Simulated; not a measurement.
# NaFeO2 (R-3m): which magnetic order lies lowest

The task here is to estimate one member of a computed series from the others.

The COD entry's cell or inner coordinates are ideal or old and differ from later refinements, so a difference from it is no clean test against experiment.

Computed with an electronic-structure code (DFT PBE+U (U_eff = 4 eV on Fe 3d), scalar-relativistic, plane waves, PAW, unless a step's input says otherwise).

4 further runs of the same task are left out: 4 set aside as unsound or not needed.

**Starting point**

The structure is trigonal, space group R-3m (No. 166). The conventional cell has a = 3.070 Å, b = 3.070 Å, c = 16.289 Å, α = 90.00°, β = 90.00°, γ = 120.00°. Around Na (site symmetry -3m) lie 6 O at 2.40 Å. Fe (site symmetry -3m) is surrounded by 6 O at 2.09 Å. Around O (site symmetry 3m) lie 3 Fe at 2.09 Å and 3 Na at 2.40 Å.

As a file:

```xyz
4
Lattice="1.5350 0.8862 5.4298 -1.5350 0.8862 5.4298 0.0000 -1.7725 5.4298" Properties=species:S:1:pos:R:3 pbc="T T T"
Na    0.0000    0.0000    0.0000
Fe    0.0000    0.0000    8.1447
O     0.0000    0.0000   12.4747
O     0.0000    0.0000    3.8147
```

An earlier run at PBE+U (U_eff = 4 eV on Fe 3d) left this cell at 11.080 Å³/atom and -0.01 GPa (8×8×8 mesh).

Set-up of the first run:

input.yaml reads:

```yaml
crystal:
  lattice:
    - [1.5350111087, -0.8862390771, 10.8595690385]
    - [0.0, 1.7724781533, 10.8595690386]
    - [-1.5350111087, -0.8862390771, 10.8595690385]
  atoms:
    - { symbol: Na, position: [0.0, 0.0, 0.0] }
    - { symbol: Fe, position: [0.25, 0.25, 0.25], spin: 5.0 }
    - { symbol: O, position: [0.382909315, 0.382909315, 0.382909315] }
    - { symbol: O, position: [0.1170906849, 0.117090685, 0.1170906849] }
    - { symbol: Na, position: [0.5, 0.5, 0.5] }
    - { symbol: Fe, position: [0.75, 0.75, 0.75], spin: -5.0 }
    - { symbol: O, position: [0.882909315, 0.882909315, 0.882909315] }
    - { symbol: O, position: [0.617090685, 0.617090685, 0.617090685] }
basis:
  ecutwfc: 420
  ecutrho_ratio: 4
kpoints:
  mp_grid: { grid: [5, 5, 5] }
hamiltonian:
  xc: pbe
  hubbard: { sites: [{ species: Fe, l: d, u_eff: 4.0 }] }
scf:
  occupations: { method: gaussian, width: 0.05 }
output:
  forces: true
  stress: true
  eigenvalues: true
  populations: true
  hubbard: { sites: [{ species: Fe, l: d }] }
magnetization:
  spin_polarized: true
```

Run with:

```bash
$ dft run input.yaml --threads 8 --pin off --max-ram 22528MiB --backend cpu --events-out ev --progress --plain --runs-dir out
```

Among the steps run: Coarse mesh, to find the state of the open shells; Antiferromagnetic, propagation vector (0, 0, 3/2); Antiferromagnetic, propagation vector (0, -1/2, 1/2); Antiferromagnetic, propagation vector (-1/2, 0, 1).

One of the session's tables, all rows but one given; the rest of the session is left out.

It belongs to the step «The orders side by side». 

| order | above the lowest (meV/atom) | largest moment (μB) | gap on the mesh (eV) |
| --- | --- | --- | --- |
| ferromagnetic | 2.8 | 3.97 | 1.47 |
| antiferromagnetic, propagation vector (0, 0, 3/2) | ? | ? | ? |
| antiferromagnetic, propagation vector (0, -1/2, 1/2) | 0.0 | 3.95 | 1.70 |
| antiferromagnetic, propagation vector (-1/2, 0, 1) | 0.2 | 3.95 | 1.71 |

Q: Estimate the row for antiferromagnetic, propagation vector (0, 0, 3/2) from the others.

As computed: above the lowest (meV/atom): 2.3; largest moment (μB): 3.96; gap on the mesh (eV): 1.54. In the column «above the lowest (meV/atom)» it lies between antiferromagnetic, propagation vector (-1/2, 0, 1) (0.2) and ferromagnetic (2.8).

The first row is the run of the earlier session that started with parallel moments (-1775.2043 eV/atom).

Caveats from the session: Only these orders were tried, at zero temperature; the one found in experiment may not be among them. Warnings in the runs' records: given moment on shells, stability check not made, negative readings unjudged, anti translation declined.

Wall time of the runs, where recorded: PBE+U fixed-volume relaxation (4 atoms), 2.1 s; PBE+U single point (6 runs, 8 atoms), 2 to 5.6 s each; PBE+U cell relaxation (8 atoms), 22 s. They ran on 8 threads of Intel Xeon 6975P-C (Granite Rapids). Each time covers all that its run computed. The hosts were shared, and the program was a development build.
